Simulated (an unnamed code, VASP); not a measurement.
Given: the input of a run of VASP 6.6.1 on TaS2.

Contents of INCAR:

```
SYSTEM = TaS2
ALGO = Normal
EDIFF = 1E-7
EDIFFG = -0.005
ENCUT = 600
GGA = PE
IBRION = 2
ISIF = 3
ISMEAR = -1
IVDW = 13
LASPH = .True.
LCHARG = .False.
LREAL = .False.
LWAVE = .False.
NELM = 80
NSW = 40
PREC = Accurate
SIGMA = 0.05
```

File KPOINTS:

```
k-points
0
Gamma
  9 9 5
  0 0 0
```

The input POSCAR:

```
TaS2
1.0
    3.3500000000      0.0000000000      0.0000000000
   -1.6750000000      2.9011851027      0.0000000000
    0.0000000000      0.0000000000      5.8600000000
Ta S
1 2
Direct
    0.0000000000      0.0000000000      0.0000000000
    0.6666666667      0.3333333333      0.7500000000
    0.3333333333      0.6666666667      0.2500000000
```

Potentials or basis: VASP PAW PBE potentials, release 64 (Ta_pv, S).

Launch:

```bash
$ cat potpaw_PBE.64/Ta_pv/POTCAR potpaw_PBE.64/S/POTCAR > POTCAR
$ mpirun -np 1 vasp_std > vasp.out
```

Problem. Set up the same calculation for the unnamed code. Potentials there: unnamed-code PAW.

Solution. As run (the cutoff follows the program's own potentials):

Contents of input.yaml:

```yaml
crystal:
  lattice:
    - [3.35, 0.0, 0.0]
    - [-1.675, 2.9011851027, 0.0]
    - [0.0, 0.0, 5.86]
  atoms:
    - { symbol: Ta, position: [0.0, 0.0, 0.0] }
    - { symbol: S, position: [0.6666666667, 0.3333333333, 0.75] }
    - { symbol: S, position: [0.3333333333, 0.6666666667, 0.25] }
hamiltonian:
  xc: pbe
  pseudopotentials: { kind: paw }
  dispersion: d4
kpoints:
  mp_grid: { grid: [9, 9, 5] }
scf:
  occupations: { method: fermi_dirac, width: 0.05 }
output:
  forces: true
  stress: true
relax:
  f_tol: 0.01
  max_steps: 40
  cell: { stress_tol: 0.05 }
```

Potentials or basis: unnamed-code PAW.

Command:

```sh
$ dft run input.yaml --threads 2 --pin off --max-ram 5632MiB --backend cpu --events-out ev --progress --plain --runs-dir out
```

Both were run:

|  | VASP | unnamed code | unnamed code less VASP |
| --- | --- | --- | --- |
| relaxed volume (Å³/atom) | 19.03 | 19.03 | +0.003 |
| relaxed cell length with the largest relative difference (Å) | 5.898 | 5.899 | +0.0013 |
| energy change over the relaxation (meV/atom) | -30 | -30 | +0.3 |

The two sets of potentials don't hold the same shells in valence.

Caveats: the plane-wave basis is chosen anew once the cell has moved, so the energies of steps on either side of that aren't comparable (unnamed code). The runs have no spin-orbit coupling, so splittings on Ta are missing.

Time and hardware:

|  | VASP | unnamed code |
| --- | --- | --- |
| wall time | not given | 3.9 s |
| run on | 1 core | 2 threads |
| processor | Intel Xeon Platinum 8488C (Sapphire Rapids) | Intel Xeon 6975P-C (Granite Rapids) |
| launch command | `mpirun -np 1 vasp_std > vasp.out` | `dft run input.yaml --threads 2 --pin off --max-ram 5632MiB --backend cpu --events-out ev --progress --plain --runs-dir out` |

Each run was timed once on a shared host, so it is rough. The unnamed code's time covers its whole relaxation, of 6 steps. The unnamed code was a development build. These times show the scale of the cost.
